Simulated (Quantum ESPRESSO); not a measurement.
GaAgSe2:

```
CELL_PARAMETERS angstrom
-2.99605 2.99605 5.44150
2.99605 -2.99605 5.44150
2.99605 2.99605 -5.44150
ATOMIC_POSITIONS crystal
Ag 0.75000 0.25000 0.50000
Ag 0.00000 0.00000 0.00000
Se 0.16330 0.62500 0.03830
Se 0.87500 0.83670 0.46170
Se 0.58670 0.12500 0.96170
Se 0.37500 0.41330 0.53830
Ga 0.25000 0.75000 0.50000
Ga 0.50000 0.50000 0.00000
```

```yaml
Program: Quantum ESPRESSO 7.5
Task: single point
Functional: PBE
Potentials_or_basis: SSSP 1.3 efficiency PBE
Cutoff: 952 eV
Density_cutoff: 7619 eV
k_mesh: 6 × 6 × 6
Occupations: fermi-dirac, width 0.05 eV
Spin: no spin polarisation
```

On this cell: pressure 3.4 GPa; largest force 0.578 eV/Å; band gap on the k mesh 0.55 eV, direct.

The same run follows on a disturbed copy (atoms moved at random, drawn with an rms of 0.05 Å):

```
CELL_PARAMETERS angstrom
-2.99605 2.99605 5.44150
2.99605 -2.99605 5.44150
2.99605 2.99605 -5.44150
ATOMIC_POSITIONS crystal
Ag 0.74943 0.25420 0.49443
Ag 0.00655 0.00123 0.00283
Se 0.17191 0.62801 0.04392
Se 0.86294 0.82898 0.44718
Se 0.57958 0.13632 0.96389
Se 0.37484 0.41661 0.53533
Ga 0.25939 0.75625 0.50795
Ga 0.49877 0.49472 0.99358
```

**Question.** What changes?

**Answer.** The energy moves by +20.7 meV/atom; pressure 3.9 GPa; largest force 1.371 eV/Å; band gap on the k mesh 0.62 eV, direct.

Forces in eV/Å, atoms in the order of the input:
```
Ag   0.052  0.221 -0.104
Ag  -0.005 -0.158 -0.030
Se   0.129 -0.881 -0.200
Se   0.749  0.588  0.602
Se  -0.628  1.202 -0.206
Se  -0.598  0.129 -0.138
Ga   0.095 -0.547 -0.340
Ga   0.204 -0.554  0.417
```

Stress tensor (GPa, compression positive):
```
 4.01  0.03  1.04
 0.03  3.84 -0.46
 1.04 -0.46  3.83
```

Of two timed runs behind this (PBE single point; inputs of 8 atoms), the shorter needed 7.6 min of wall time and the longer 24 min, on 2 MPI ranks of Intel Xeon Platinum 8375C (Ice Lake). Launch command of the longer: `OMP_NUM_THREADS=1 mpirun -n 2 pw.x -nk 2 -in pw.in > pw.out`. The hosts were shared with other jobs, which can slow a run.
